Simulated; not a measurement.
Au under changes of volume

One of the cells (17.651 Å³/atom); the others are scaled copies at fixed shape and fractional positions:

```
CELL_PARAMETERS angstrom
1.41131 -2.55593 0.00000
1.41131 2.55593 0.00000
0.00000 0.00000 4.89317
ATOMIC_POSITIONS crystal
Au 0.33467 0.66533 0.25000
Au 0.66533 0.33467 0.75000
```

This isn't the form of Au at room conditions, which is fcc.

- Program: an electronic-structure code
- Functional: r2SCAN
- Potentials or basis: all-electron LAPW, scalar-relativistic
- Cutoff: 261 eV (chosen from the basis error)
- Basis error allowed: 0.001 eV/atom
- k mesh: 11 × 11 × 6
- Occupations: fermi-dirac, width 0.05 eV
- Spin: no spin polarisation

```csv
volume (Å³/atom),energy over the lowest point (meV/atom),pressure (GPa),largest force (eV/Å)
16.592,31.85,10.7,0.040
16.945,12.93,6.5,0.031
17.298,2.69,2.9,0.022
17.651,0.00,-0.4,0.013
18.004,?,?,?
18.357,13.61,-5.6,0.001
18.710,28.34,-7.7,0.004
```

What does the run at 18.004 Å³/atom give?

Energy over the lowest point 3.92 meV/atom; pressure -3.2 GPa; largest force 0.006 eV/Å.

Worked out: A Birch-Murnaghan fit of order 3 (a polynomial in V^(-2/3)) to the other rows has its minimum at 17.61 Å³/atom with B0 = V·E''(V) = 152 GPa and B' = 5.8 at fixed shape and positions, which overstates the stiffness. It gives 3.92 meV/atom at 18.004 Å³/atom, against the run's 3.92, and -dE/dV = -3.1 GPa, against -3.2.

Energies are extrapolated to zero smearing.

Timing: 7 timed runs behind this (r2SCAN single point; inputs of 2 atoms) needed 2 to 2.3 min of wall time each (median 2.1 min), on one thread of Intel Xeon at 2.5 GHz (Skylake/Cascade Lake). Launch command: `dft run input.yaml --threads 1 --pin off --max-ram 3072MiB --backend cpu --events-out ev --progress --plain --runs-dir out`. The hosts were shared, and the program was a development build.
